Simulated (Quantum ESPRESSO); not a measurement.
# KNbO3 (Pm-3m) in Quantum ESPRESSO: reference runs

Reference runs on KNbO3: the cell as given and a disturbed copy.

All numbers are computed with Quantum ESPRESSO 7.5; they aren't measurements. Logs are shortened: lines on timing, memory, paths and dates and some standing lists are left out, and cuts for length are marked.

### 1 The structure

Symmetry: Pm-3m, No. 221, cubic system. The conventional cell has a = 4.029 Å, b = 4.029 Å, c = 4.029 Å, α = 90.00°, β = 90.00°, γ = 90.00°. Nb (site symmetry m-3m) has 6 O at 2.01 Å as nearest neighbours. K (site symmetry m-3m) has 12 O at 2.85 Å as nearest neighbours. O (site symmetry 4/mmm) is surrounded by 2 Nb at 2.01 Å.

Measurements of this composition are mostly on another form, of space group No. 38.

### 2 Single point, PBE

pw.in reads:

```
&CONTROL
  calculation = 'scf'
  prefix = 'pwscf'
  outdir = './tmp'
  pseudo_dir = './pseudo'
  tprnfor = .true.
  tstress = .true.
  disk_io = 'low'
/
&SYSTEM
  ibrav = 0
  nat = 5
  ntyp = 3
  ecutwfc = 60
  ecutrho = 480
  nbnd = 28
  occupations = 'smearing'
  smearing = 'fd'
  degauss = 0.00367493
/
&ELECTRONS
  conv_thr = 1d-09
  electron_maxstep = 120
  mixing_beta = 0.5
/
ATOMIC_SPECIES
Nb    92.9064 Nb.pbe-spn-kjpaw_psl.0.3.0.UPF
K     39.0983 K.pbe-spn-kjpaw_psl.1.0.0.UPF
O     15.9990 O.pbe-n-kjpaw_psl.0.1.UPF
CELL_PARAMETERS angstrom
   4.0291827800    0.0000000000    0.0000000000
   0.0000000000    4.0291827800    0.0000000000
   0.0000000000    0.0000000000    4.0291827800
ATOMIC_POSITIONS crystal
Nb     0.5000000000    0.5000000000    0.5000000000
K      0.0000000000    0.0000000000    0.0000000000
O      0.5000000000    0.5000000000    0.0000000000
O      0.5000000000    0.0000000000    0.5000000000
O      0.0000000000    0.5000000000    0.5000000000
K_POINTS automatic
7 7 7 0 0 0
```

pp_density.in reads:

```
&INPUTPP
  prefix = 'pwscf'
  outdir = './tmp'
  filplot = 'density.dat'
  plot_num = 0
/
&PLOT
  nfile = 1
  filepp(1) = 'density.dat'
  iflag = 3
  output_format = 6
  fileout = 'density.cube'
/
```

pp_potential.in reads:

```
&INPUTPP
  prefix = 'pwscf'
  outdir = './tmp'
  filplot = 'potential.dat'
  plot_num = 11
/
&PLOT
  nfile = 1
  filepp(1) = 'potential.dat'
  iflag = 3
  output_format = 6
  fileout = 'potential.cube'
/
```

Potentials or basis: SSSP 1.3 efficiency PBE.

Started as:

```bash
OMP_NUM_THREADS=1 pw.x -in pw.in > pw.out
OMP_NUM_THREADS=1 pp.x -in pp_density.in > pp_density.out
OMP_NUM_THREADS=1 pp.x -in pp_potential.in > pp_potential.out
```

pw.out:

```text
This program is part of the open-source Quantum ESPRESSO suite
     for quantum simulation of materials; please cite
         "P. Giannozzi et al., J. Phys.:Condens. Matter 21 395502 (2009);
         "P. Giannozzi et al., J. Phys.:Condens. Matter 29 465901 (2017);
         "P. Giannozzi et al., J. Chem. Phys. 152 154105 (2020);
     in publications or presentations arising from this work. More details at

     file Nb.pbe-spn-kjpaw_psl.0.3.0.UPF: wavefunction(s)  4S 4P renormalized
     file K.pbe-spn-kjpaw_psl.1.0.0.UPF: wavefunction(s)  3S renormalized
     file O.pbe-n-kjpaw_psl.0.1.UPF: wavefunction(s)  2P renormalized
     Message from routine setup:
     using ibrav=0 with symmetry is DISCOURAGED, use correct ibrav instead

     G-vector sticks info
     --------------------
     sticks:   dense  smooth     PW     G-vecs:    dense   smooth      PW
     Sum        2217    1101    325                78229    27633    4385

     Using Slab Decomposition

     bravais-lattice index     =            0
     lattice parameter (alat)  =       7.6141  a.u.
     unit-cell volume          =     441.4154 (a.u.)^3
     number of atoms/cell      =            5
     number of atomic types    =            3
     number of electrons       =        40.00
     number of Kohn-Sham states=           28
     kinetic-energy cutoff     =      60.0000  Ry
     charge density cutoff     =     480.0000  Ry
     scf convergence threshold =      1.0E-09
     mixing beta               =       0.5000
     number of iterations used =            8  plain     mixing
     Exchange-correlation= SLA  PW   PBX  PBC
                           (   1   4   3   4   0   0   0)

     celldm(1)=   7.614052  celldm(2)=   0.000000  celldm(3)=   0.000000
     celldm(4)=   0.000000  celldm(5)=   0.000000  celldm(6)=   0.000000

     crystal axes: (cart. coord. in units of alat)
               a(1) = (   1.000000   0.000000   0.000000 )
               a(2) = (   0.000000   1.000000   0.000000 )
               a(3) = (   0.000000   0.000000   1.000000 )

     reciprocal axes: (cart. coord. in units 2 pi/alat)
               b(1) = (  1.000000  0.000000  0.000000 )
               b(2) = (  0.000000  1.000000  0.000000 )
               b(3) = (  0.000000  0.000000  1.000000 )

     PseudoPot. # 1 for Nb read from file:
     Nb.pbe-spn-kjpaw_psl.0.3.0.UPF
     Pseudo is Projector augmented-wave + core cor, Zval = 13.0
     Generated using "atomic" code by A. Dal Corso  v.5.0.99 svn rev. 10869
     Shape of augmentation charge: PSQ
     Using radial grid of 1227 points,  6 beta functions with:
                l(1) =   0
                l(2) =   0
                l(3) =   1
                l(4) =   1
                l(5) =   2
                l(6) =   2
     Q(r) pseudized with 0 coefficients

     PseudoPot. # 2 for K  read from file:
     K.pbe-spn-kjpaw_psl.1.0.0.UPF
     Pseudo is Projector augmented-wave + core cor, Zval =  9.0
     Generated using "atomic" code by A. Dal Corso  v.5.1
     Shape of augmentation charge: PSQ
     Using radial grid of 1165 points,  6 beta functions with:
                l(1) =   0
                l(2) =   0
                l(3) =   1
                l(4) =   1
                l(5) =   2
                l(6) =   2
     Q(r) pseudized with 0 coefficients

     PseudoPot. # 3 for O  read from file:
     O.pbe-n-kjpaw_psl.0.1.UPF
     Pseudo is Projector augmented-wave + core cor, Zval =  6.0
     Generated using "atomic" code by A. Dal Corso  v.5.0.99 svn rev. 10869
     Shape of augmentation charge: BESSEL
     Using radial grid of 1095 points,  4 beta functions with:
                l(1) =   0
                l(2) =   0
                l(3) =   1
                l(4) =   1
     Q(r) pseudized with 0 coefficients

     atomic species   valence    mass     pseudopotential
     Nb               13.00    92.90640     Nb( 1.00)
     K                 9.00    39.09830     K ( 1.00)
     O                 6.00    15.99900     O ( 1.00)

     48 Sym. Ops., with inversion, found

   Cartesian axes

     site n.     atom                  positions (alat units)
         1        Nb     tau(   1) = (   0.5000000   0.5000000   0.5000000  )
         2        K      tau(   2) = (   0.0000000   0.0000000   0.0000000  )
         3        O      tau(   3) = (   0.5000000   0.5000000   0.0000000  )
         4        O      tau(   4) = (   0.5000000   0.0000000   0.5000000  )
         5        O      tau(   5) = (   0.0000000   0.5000000   0.5000000  )

     number of k points=    20  Fermi-Dirac smearing, width (Ry)=  0.0037
                       cart. coord. in units 2pi/alat
        k(    1) = (   0.0000000   0.0000000   0.0000000), wk =   0.0058309
        k(    2) = (   0.0000000   0.0000000   0.1428571), wk =   0.0349854
        k(    3) = (   0.0000000   0.0000000   0.2857143), wk =   0.0349854
        k(    4) = (   0.0000000   0.0000000   0.4285714), wk =   0.0349854
        k(    5) = (   0.0000000   0.1428571   0.1428571), wk =   0.0699708
        k(    6) = (   0.0000000   0.1428571   0.2857143), wk =   0.1399417
[... 12 lines left out ...]
        k(   19) = (   0.2857143   0.4285714   0.4285714), wk =   0.1399417
        k(   20) = (   0.4285714   0.4285714   0.4285714), wk =   0.0466472

     Dense  grid:    78229 G-vectors     FFT dimensions: (  54,  54,  54)

     Smooth grid:    27633 G-vectors     FFT dimensions: (  40,  40,  40)

     Check: negative core charge=   -0.000003

     Initial potential from superposition of free atoms

     starting charge      39.9790, renormalised to      40.0000
     Starting wfcs are   30 randomized atomic wfcs

     Self-consistent Calculation

     iteration #  1     ecut=    60.00 Ry     beta= 0.50
     Davidson diagonalization with overlap
     ethr =  1.00E-02,  avg # of iterations =  6.5

     total energy              =    -571.76921015 Ry
     estimated scf accuracy    <       2.49306742 Ry

     iteration #  2     ecut=    60.00 Ry     beta= 0.50
     Davidson diagonalization with overlap
     ethr =  6.23E-03,  avg # of iterations =  2.0
[... 71 lines left out ...]
     total energy              =    -572.76982314 Ry
     estimated scf accuracy    <          2.5E-09 Ry

     iteration # 13     ecut=    60.00 Ry     beta= 0.50
     Davidson diagonalization with overlap
     ethr =  6.31E-12,  avg # of iterations =  2.8

     End of self-consistent calculation

          k = 0.0000 0.0000 0.0000 (  3431 PWs)   bands (ev):

   -46.7859 -22.8355 -22.8355 -22.8355 -19.1192  -8.8862  -8.4503  -8.4503
    -2.6575  -2.6575  -2.6575   5.9891   5.9891   5.9891   7.2006   7.2006
     7.2006   7.5832   7.5832   7.5832   9.7383   9.7383   9.7383  13.3902
    13.3902  14.8641  16.3025  16.3025

          k = 0.0000 0.0000 0.1429 (  3475 PWs)   bands (ev):

   -46.7855 -22.8595 -22.8347 -22.8347 -19.1146  -8.8449  -8.4464  -8.3361
    -2.6513  -2.6513  -2.6343   5.5207   5.9576   5.9576   6.8902   6.8902
     7.0635   7.1156   7.4952   7.4952   9.7583  10.3221  10.3221  13.3935
    14.1597  15.2755  16.5481  16.5626
[... 120 lines left out ...]
          k = 0.4286 0.4286 0.4286 (  3448 PWs)   bands (ev):

   -46.7801 -22.9434 -22.9432 -22.9432 -19.0735  -7.6292  -7.5917  -7.5917
    -2.8598  -2.8598  -2.8236   3.1260   3.1260   3.9079   4.4108   4.4844
     4.4844   8.1223   8.1223   8.1707  13.2392  13.2704  13.2704  17.2903
    17.2903  17.3098  18.6215  18.6215

     the Fermi energy is     8.9922 ev

!    total energy              =    -572.76982314 Ry
     total all-electron energy =     -9296.256188 Ry
     estimated scf accuracy    <          8.9E-11 Ry
     smearing contrib. (-TS)   =      -0.00000000 Ry
     internal energy E=F+TS    =    -572.76982314 Ry

     The total energy is F=E-TS. E is the sum of the following terms:
     one-electron contribution =     -70.75682737 Ry
     hartree contribution      =      58.24100324 Ry
     xc contribution           =     -62.53901388 Ry
     ewald contribution        =    -205.26041437 Ry
     one-center paw contrib.   =    -292.45457076 Ry

     convergence has been achieved in  13 iterations

     Forces acting on atoms (cartesian axes, Ry/au):

     atom    1 type  1   force =     0.00000000    0.00000000    0.00000000
     atom    2 type  2   force =     0.00000000    0.00000000    0.00000000
     atom    3 type  3   force =     0.00000000    0.00000000    0.00000000
     atom    4 type  3   force =     0.00000000    0.00000000    0.00000000
     atom    5 type  3   force =     0.00000000    0.00000000    0.00000000

     Total force =     0.000000     Total SCF correction =     0.000000

     Computing stress (Cartesian axis) and pressure

          total   stress  (Ry/bohr**3)                   (kbar)     P=       -3.03
  -0.00002062   0.00000000   0.00000000           -3.03        0.00        0.00
   0.00000000  -0.00002062   0.00000000            0.00       -3.03        0.00
   0.00000000   0.00000000  -0.00002062            0.00        0.00       -3.03

=------------------------------------------------------------------------------=
   JOB DONE.
=------------------------------------------------------------------------------=
```

pp_potential.out:

```text
This program is part of the open-source Quantum ESPRESSO suite
     for quantum simulation of materials; please cite
         "P. Giannozzi et al., J. Phys.:Condens. Matter 21 395502 (2009);
         "P. Giannozzi et al., J. Phys.:Condens. Matter 29 465901 (2017);
         "P. Giannozzi et al., J. Chem. Phys. 152 154105 (2020);
     in publications or presentations arising from this work. More details at

     file Nb.pbe-spn-kjpaw_psl.0.3.0.UPF: wavefunction(s)  4S 4P renormalized
     file K.pbe-spn-kjpaw_psl.1.0.0.UPF: wavefunction(s)  3S renormalized
     file O.pbe-n-kjpaw_psl.0.1.UPF: wavefunction(s)  2P renormalized

     IMPORTANT: XC functional enforced from input :
     Exchange-correlation= PBE
                           (   1   4   3   4   0   0   0)
     Any further DFT definition will be discarded
     Please, verify this is what you really want

     G-vector sticks info
     --------------------
     sticks:   dense  smooth     PW     G-vecs:    dense   smooth      PW
     Sum        2217    1101    325                78229    27633    4385

     Using Slab Decomposition

     Check: negative core charge=   -0.000003

     Calling punch_plot, plot_num =  11
     Writing data to file  potential.dat
     Reading data from file  potential.dat

     Writing data to be plotted to file potential.cube
     Plot Type: 3D                     Output format: Gaussian cube

=------------------------------------------------------------------------------=
   JOB DONE.
=------------------------------------------------------------------------------=
```

Run time: 97 s. Hardware: 1 thread of Intel Xeon Platinum 8175M at 2.50GHz (Skylake/Cascade Lake), shared host; peak memory 0.34 GiB.

Results:

| Quantity | Value |
| --- | --- |
| Free energy | -7792.9304 eV |
| Pressure | -0.3 GPa |
| Band gap on the k mesh | 1.57 eV, indirect (least direct gap 2.16 eV) |

Levels at points of the mesh, in eV from the valence-band top:
```
           k point  band 18  band 19  band 20  band 21  band 22  band 23
(0.00, 0.00, 0.00)    -0.59    -0.59    -0.59     1.57     1.57     1.57
```

Caveat: an odd mesh through Γ misses points on the zone boundary, where band edges often lie. As with any semilocal functional, this PBE gap is likely too small.

### 3 Single point, PBE (atoms moved at random, drawn with an rms of 0.05 Å)

Edit pw.in of step 2 so:

```diff
@@ -7,3 +7,3 @@
   tstress = .true.
-  disk_io = 'low'
+  disk_io = 'nowf'
 /
@@ -34,7 +34,7 @@
 ATOMIC_POSITIONS crystal
-Nb     0.5000000000    0.5000000000    0.5000000000
-K      0.0000000000    0.0000000000    0.0000000000
-O      0.5000000000    0.5000000000    0.0000000000
-O      0.5000000000    0.0000000000    0.5000000000
-O      0.0000000000    0.5000000000    0.5000000000
+Nb     0.4984170000    0.4917080000    0.5124710000
+K      0.0054820000    0.0073230000   -0.0054230000
+O      0.5046100000    0.4992340000    0.0011210000
+O      0.4853670000    0.0000350000    0.5069500000
+O     -0.0001080000    0.5018630000    0.5032990000
 K_POINTS automatic
```

Potentials or basis: SSSP 1.3 efficiency PBE.

Started as:

```bash
OMP_NUM_THREADS=1 pw.x -in pw.in > pw.out
```

It took 7.7 min on 1 thread of Intel Xeon Platinum 8175M at 2.50GHz (Skylake/Cascade Lake), shared host; peak memory 0.56 GiB.

The run converged. Its results:

* Free energy: -7792.9176 eV
* Pressure: 0.0 GPa
* Largest force: 0.366 eV/Å
* Band gap on the k mesh: 1.61 eV, indirect (least direct gap 2.22 eV)

Forces in eV/Å, atoms in the order of the input:
```
Nb   0.037 -0.063  0.094
K   -0.113 -0.174  0.207
O   -0.031  0.033 -0.081
O    0.263  0.212 -0.139
O   -0.155 -0.008 -0.081
```

Stress tensor (GPa, compression positive):
```
-0.24 -0.03 -0.11
-0.03 -0.06 -0.08
-0.11 -0.08  0.24
```

Levels at points of the mesh, in eV from the valence-band top:
```
           k point  band 16  band 17  band 18  band 19  band 20  band 21  band 22  band 23  band 24  band 25
(0.00, 0.00, 0.00)    -1.00    -0.97    -0.65    -0.64    -0.61     1.61     1.66     1.68     5.26     5.27
```

Caveat: an odd mesh through Γ misses points on the zone boundary, where band edges often lie.
